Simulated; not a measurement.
# CuO under changes of volume

One of the cells (9.482 Å³/atom); the others are scaled copies at fixed shape and fractional positions:

```
CELL_PARAMETERS angstrom
0.00000 2.11656 2.11656
2.11656 0.00000 2.11656
2.11656 2.11656 0.00000
ATOMIC_POSITIONS crystal
Cu 0.02950 0.02810 0.90803
O 0.47050 0.47190 0.59197
```

The cell comes from a database or a generator and needn't be the stable form of this composition.

| Item | Value |
| --- | --- |
| Program | unnamed code |
| Functional | PBEsol |
| Potentials or basis | built-in PAW |
| Cutoff | 420 eV (not typed: the program's choice for these potentials) |
| k mesh | 11 × 11 × 11 |
| Occupations | fermi-dirac, width 0.05 eV |
| Spin | no spin polarisation |

```tsv
volume (Å³/atom)	energy over the lowest point (meV/atom)	pressure (GPa)	largest force (eV/Å)
8.913	69.05	24.5	1.257
9.103	43.68	18.8	1.085
9.292	?	?	?
9.482	11.57	9.1	0.778
9.671	3.42	4.9	0.641
9.861	0.00	1.2	0.515
10.051	0.71	-2.1	0.398
```

What does the run at 9.292 Å³/atom give?

Energy over the lowest point 24.72 meV/atom; pressure 13.6 GPa; largest force 0.925 eV/Å.

Worked out: A Birch-Murnaghan fit of order 3 (a polynomial in V^(-2/3)) to the other rows has its minimum at 9.92 Å³/atom with B0 = V·E''(V) = 179 GPa and B' = 4.4 at fixed shape and positions, which overstates the stiffness. It gives 24.80 meV/atom at 9.292 Å³/atom, against the run's 24.72, and -dE/dV = 13.5 GPa, against 13.6.

Energies are extrapolated to zero smearing.

Caveats: an odd number of electrons without spin polarisation forces a metal; a magnetic or distorted state may lie lower; the run has no spin polarisation; the PAW data sets come from PBE, with cores solved anew for the run's functional, which leaves a small shift of forces and pressure.

Run times: 7 timed runs behind this (PBEsol single point; inputs of 2 atoms) took 11 to 16 s of wall time each (median 11 s), on 2 threads of Arm Neoverse V1. Launch command: `dft run input.yaml --threads 2 --pin off --max-ram 5632MiB --backend cpu --events-out ev --progress --plain --runs-dir out`. The hosts were shared, and the program was a development build.
